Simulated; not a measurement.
**Ti under changes of volume**

One of the cells (17.020 Å³/atom); the others are scaled copies at fixed shape and fractional positions:

```xyz
3
Lattice="4.5674 0.0000 0.0000 -2.2837 3.9555 0.0000 0.0000 0.0000 2.8262" Properties=species:S:1:pos:R:3 pbc="T T T"
Ti    2.2837    1.3185    1.4131
Ti    0.0000    2.6370    1.4131
Ti    0.0000    0.0000    0.0000
```

This isn't the form of Ti at room conditions, which is hcp.

```yaml
Program: an electronic-structure code
Functional: r2SCAN
Potentials_or_basis: all-electron LAPW, scalar-relativistic
Cutoff: 242 eV (chosen from the basis error)
Basis_error_allowed: 0.002 eV/atom
k_mesh: 7 × 7 × 9
Occupations: fermi-dirac, width 0.05 eV
Spin: no spin polarisation
```

```tsv
volume (Å³/atom)	energy over the lowest point (meV/atom)	pressure (GPa)
15.999	24.26	8.1
16.339	10.31	5.1
16.679	?	?
17.020	0.00	-0.1
17.360	2.63	-2.3
17.701	9.83	-4.4
18.041	21.23	-6.3
```

Question: What does the run at 16.679 Å³/atom give?

Answer: Energy over the lowest point 2.40 meV/atom; pressure 2.4 GPa.

Worked out: A Birch-Murnaghan fit of order 3 (a polynomial in V^(-2/3)) to the other rows has its minimum at 17.01 Å³/atom with B0 = V·E''(V) = 119 GPa and B' = 3.6 at fixed shape and positions, which overstates the stiffness. It gives 2.41 meV/atom at 16.679 Å³/atom, against the run's 2.40, and -dE/dV = 2.4 GPa, against 2.4.

Energies are extrapolated to zero smearing.

Cost: 7 timed runs behind this (r2SCAN single point; inputs of 3 atoms) took 8 to 8.6 s of wall time each (median 8.2 s), on 2 threads of Arm Neoverse V2. Launch command: `dft run input.yaml --threads 2 --pin off --max-ram 8192MiB --backend cpu --events-out ev --progress --plain --runs-dir out`. The hosts were shared, and the program was a development build.
